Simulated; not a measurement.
Crystal: ZrTiN2.

```
CELL_PARAMETERS angstrom
1.57391 0.90870 5.11815
-1.57391 0.90870 5.11815
0.00000 -1.81740 5.11815
ATOMIC_POSITIONS crystal
Zr 0.50000 0.50000 0.50000
Ti 0.00000 0.00000 0.00000
N 0.25633 0.25633 0.25633
N 0.74367 0.74367 0.74367
```

The cell comes from a database or a generator and needn't be the stable form of this composition.

Base run:

| Item | Value |
| --- | --- |
| Program | unnamed code |
| Functional | r2SCAN |
| Potentials or basis | all-electron LAPW, scalar-relativistic |
| Cutoff | 302 eV (chosen from the basis error) |
| Basis error allowed | 0.002 eV/atom |
| k mesh | 10 × 10 × 10 |
| Occupations | fermi-dirac, width 0.05 eV |
| Spin | no spin polarisation |

Its results: pressure -5.0 GPa; largest force 0.223 eV/Å.

The run is repeated on the same cell with these changes: functional from r2SCAN to LDA. What comes out?

Pressure -15.8 GPa; largest force 0.218 eV/Å.

Wall time of the runs with 4 atoms in the input: LDA band structure, 44 s; r2SCAN band structure, 48 s. They ran on 2 threads of AMD EPYC 7R43 (Zen 3). The times give a sense of scale, and aren't a controlled comparison. The hosts were shared, so the times are rough. The program was a development build.
